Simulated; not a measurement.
The system is TiO.

```xyz
2
Lattice="3.0310 0.0000 0.0000 -1.5155 2.6249 0.0000 0.0000 0.0000 3.2377" Properties=species:S:1:pos:R:3 pbc="T T T"
Ti    1.5155    0.8750    0.0000
O     0.0000    0.0000    1.6188
```

Base run:

```yaml
Program: an electronic-structure code
Functional: PBEsol
Potentials_or_basis: built-in PAW
Cutoff: "420 eV (not typed: the program's choice for these potentials)"
k_mesh: 10 × 10 × 8
Occupations: fermi-dirac, width 0.05 eV
Spin: no spin polarisation
Hubbard_terms: Ti d U = 4 eV
```

Its results: band gap on the k mesh 0.25 eV, indirect (least direct gap 0.29 eV); pressure -36.3 GPa.

Question: The run is repeated on the same cell with these changes: hubbard terms from Ti d U = 4 eV to none; hubbard projectors from ortho-atomic (the default) to none. What comes out?

Answer: Band gap on the k mesh none (metal or under the smearing width); pressure -40.4 GPa.

The U term pushes filled and empty states of the shell apart.

Caveats: the pressure on the cell as given is tens of GPa; the PAW data sets come from PBE, with cores solved anew for the run's functional, which leaves a small shift of forces and pressure; semilocal functionals often make such compounds metallic where correlation or magnetic order opens a gap, which also shifts bond lengths (some runs).

A k mesh can miss the band edges.

Of two timed runs behind this (inputs of 2 atoms), the shorter took 2.8 s of wall time and the longer 3.7 s, on 2 threads of AMD EPYC 7R43 (Zen 3). Launch command: `dft run input.yaml --threads 2 --pin off --max-ram 5632MiB --backend cpu --events-out ev --progress --plain --runs-dir out`. The hosts were shared, and the program was a development build.
